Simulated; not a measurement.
Computed with DFT PBE, scalar-relativistic, plane waves, PAW. Settings: cutoff 420 eV, Γ-centred meshes spaced at most about 0.3 Å⁻¹, and about 0.25 Å⁻¹ or finer for metals (2π included), Gaussian smearing. No spin polarisation.

Each guess is relaxed in cell and atoms at zero pressure, on a coarse mesh first where it starts far from rest and then on a converged one. The steps can't lower the symmetry of the start, but it can rise. Energies are static (0 K, no zero-point motion).

Two unrelaxed guesses for BCl:

Guess 1.

```cif
data_structure
_symmetry_space_group_name_H-M 'P-6m2'
_symmetry_Int_Tables_number 187
_cell_length_a 3.5132
_cell_length_b 3.5132
_cell_length_c 3.4726
_cell_angle_alpha 90.000
_cell_angle_beta 90.000
_cell_angle_gamma 120.000
_cell_volume 37.12
loop_
_atom_site_label
_atom_site_type_symbol
_atom_site_symmetry_multiplicity
_atom_site_Wyckoff_symbol
_atom_site_fract_x
_atom_site_fract_y
_atom_site_fract_z
_atom_site_occupancy
B1 B 1 f 0.66667 0.33333 0.50000 1
Cl1 Cl 1 c 0.33333 0.66667 0.00000 1
```

Guess 2.

```cif
data_structure
_symmetry_space_group_name_H-M 'Fm-3m'
_symmetry_Int_Tables_number 225
_cell_length_a 4.9740
_cell_length_b 4.9740
_cell_length_c 4.9740
_cell_angle_alpha 90.000
_cell_angle_beta 90.000
_cell_angle_gamma 90.000
_cell_volume 123.06
loop_
_atom_site_label
_atom_site_type_symbol
_atom_site_symmetry_multiplicity
_atom_site_Wyckoff_symbol
_atom_site_fract_x
_atom_site_fract_y
_atom_site_fract_z
_atom_site_occupancy
B1 B 4 a 0.00000 0.00000 0.00000 1
Cl1 Cl 4 b 0.50000 0.00000 0.00000 1
```

Question: Which guess leads to the lower structure, and by how much?

Answer: Guess 2 ends lower, by 101 meV/atom. Guess 1: P-6m2 at 18.6 Å³/atom → P-6m2 (tungsten carbide type) at 18.3 Å³/atom; Guess 2: Fm-3m at 15.4 Å³/atom → Fm-3m (rock salt type) at 17.2 Å³/atom. Counting Cl atoms around B (those within 1.25 times the shortest such distance or 1.15 times the sum of covalent radii; the shortest distance is added where it is long for a bond), the end of guess 1 has B 6 from 2.7 Å and the end of guess 2 has B 6 from 2.6 Å. End of guess 1. Conventional cell: a = 3.520 Å, c = 3.410 Å. B is surrounded by 6 Cl at 2.65 Å (long contacts); Cl is surrounded by 6 B at 2.65 Å (long contacts). End of guess 2. Conventional cell: a = 5.160 Å. B is surrounded by 6 Cl at 2.58 Å; around Cl lie 6 B at 2.58 Å.

Ends held by symmetry can be saddle points. Neither end is the lowest form computed: that has space group P4_2/nmc (No. 137), is reached from a cell as deposited in COD and lies 1.90 eV/atom below the better end. Even the lowest of the cells shown lies +1.50 eV/atom against the elements. Some types were kept out of the candidates beforehand, so the set may lack a known form.
